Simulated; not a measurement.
## Axial (c/a) deformation path in SrAlGeH

These are results of DFT PBEsol, scalar-relativistic, plane waves, PAW, not measurements. The runs took a 420 eV cutoff, a Γ-centred 9×9×6 mesh and Gaussian smearing (0.05 eV). No spin polarisation. Energies are free energies at this smearing, counted from the undisturbed cell; pressure is positive in compression.

The undisturbed cell (as given, not relaxed at this level; it stands at -1.9 GPa, and it needn't be the usual structure):

```
Sr Al Ge H
1.0
     4.26579    0.00000    0.00000
    -2.13290    3.69428    0.00000
     0.00000    0.00000    4.96727
Sr Al Ge H
1 1 1 1
Direct
  0.33333 0.66667 0.00460
  0.00000 0.00000 0.45805
  0.66667 0.33333 0.56130
  0.00000 0.00000 0.10525
```

At fixed volume and fractional coordinates, lengths along (0.000, 0.000, 1.000) are scaled against those across it; ρ is that ratio over its starting value.

```
    ρ  ΔE (meV/atom)
0.850           95.2
0.920           25.6
1.000            0.0
1.100           30.6
1.200          114.6
```

(1) Predict the pressure (GPa) at each point.

Results:

(1)
| ρ | pressure (GPa) |
| --- | --- |
| 0.850 | -2.9 |
| 0.920 | -2.7 |
| 1.000 | -1.9 |
| 1.100 | -0.1 |
| 1.200 | 2.3 |

Run times: 5 of the runs behind this (PBEsol single point; inputs of 4 atoms) needed 11 to 13 s of wall time each (median 13 s), on one thread (processor not recorded). The program was a development build.
